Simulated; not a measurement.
# Which state of Ni3Sn4 comes out lowest in this cell?

System: Ni3Sn4, the coordinates of a database entry, unrelaxed (space group C2/m); the cell holds 7 atoms. Forces or pressure are large there, so the entry is far from the computed equilibrium and may be faulty or of a sample under other conditions, or the chosen U doesn't suit it. Source: COD entry 1538792; the sample's temperature and pressure aren't taken into account, and it need not be the stable phase.

```
CELL_PARAMETERS angstrom
6.11150 -2.03050 0.00000
6.11150 2.03050 0.00000
-1.23551 0.00000 5.03771
ATOMIC_POSITIONS crystal
Ni 0.22000 0.22000 0.35000
Ni 0.78000 0.78000 0.65000
Sn 0.18000 0.18000 0.80000
Sn 0.82000 0.82000 0.20000
Ni 0.00000 0.00000 0.00000
Sn 0.42800 0.42800 0.67500
Sn 0.57200 0.57200 0.32500
```

Site labels below count the atoms in this order, from 1.

Level of theory: DFT, PBE+U, PAW, plane waves, scalar-relativistic.

```json
{"Hubbard term (Dudarev form)": "U − J = 6.2 eV on Ni d, on Löwdin-orthonormalised all-electron atomic orbitals", "Plane-wave cutoff": "420 eV", "k-point mesh": "6×6×5 (Γ-centred)", "Occupations": "Fermi–Dirac smearing, 0.05 eV"}
```

A static U favours moments and orbital order; the result depends on U and need not be the measured state. The U is a test value, not one fitted to this metal, and a U on a metal's d shells tends to overstate moments.

Only collinear orders within this cell were tried; the true ground state may need a larger cell.

A plain SCF has the search for lower states switched off and ends at the first converged state.

**Question.** Which state comes out lowest among 5 converged runs with various starts and settings? Give the order, the site moments and the gap.

**Answer.** Non-magnetic, no gap on the k-mesh.

Launched as:
```sh
dft run input.yaml --threads 2 --pin off --max-ram 5120MiB --backend cpu --events-out ev --progress --plain --runs-dir out
```

Machine: 2 threads of Arm Neoverse V1 (shared host).

**Question.** About how long does the run “parallel moments, plain SCF [Ni1 2.00, Ni2 2.00, Ni5 2.00 μB]” take there, and how much memory does it need?

**Answer.** 57 s, 1.1 GiB (18 iterations, 55 k-points after symmetry).
